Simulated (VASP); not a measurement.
Wanted: the native input for a VASP 6.6.1 run.

```
Task                   : single point
Functional             : PBE
Potentials or basis    : VASP PAW PBE potentials, release 64 (I, Sr_sv, N)
Cutoff                 : 520 eV
k mesh                 : 8 × 8 × 8
Occupations            : fermi-dirac, width 0.05 eV
Spin                   : no spin polarisation
Further INCAR settings : ALGO = Normal; EDIFF = 1e-07; NBANDS = 24
```

The structure of Sr2IN lies in POSCAR:

```
Sr2IN
1.0
    2.0051500000      1.1576738923      7.7046000000
   -2.0051500000      1.1576738923      7.7046000000
    0.0000000000     -2.3153477845      7.7046000000
I Sr N
1 2 1
Direct
    0.0000000000      0.0000000000      0.0000000000
    0.7236000000      0.7236000000      0.7236000000
    0.2764000000      0.2764000000      0.2764000000
    0.5000000000      0.5000000000      0.5000000000
```

The input as run:

INCAR

```
PREC = Accurate
ENCUT = 520
EDIFF = 1E-7
ISMEAR = -1
SIGMA = 0.05
LREAL = False
LASPH = True
NELM = 100
ALGO = Normal
ISIF = 2
LWAVE = False
LCHARG = False
GGA = PE
NBANDS = 24
```

KPOINTS

```
Automatic mesh
0
Gamma
  8 8 8
```

Potentials or basis: VASP PAW PBE potentials, release 64 (I, Sr_sv, N).

Launch:

```bash
$ cat potpaw_PBE.64/I/POTCAR potpaw_PBE.64/Sr_sv/POTCAR potpaw_PBE.64/N/POTCAR > POTCAR
$ mpirun -np 1 vasp_std > vasp.out
```

It gave:

```json
{
 "Pressure": "26.9 GPa",
 "Largest force": "8.724 eV/Å",
 "Band gap on the k mesh": "none (metal or under the smearing width)"
}
```

Caveat: so large a pressure means that the cell lies far from this level's equilibrium, or that cutoff or potentials fall short; forces of over 1 eV/Å show positions far from the minimum, so gaps and moduli don't describe the material at rest.

Wall time 7.5 min on 1 thread of AMD EPYC 9R45 (Zen 5) (shared host), peak memory 0.54 GiB.
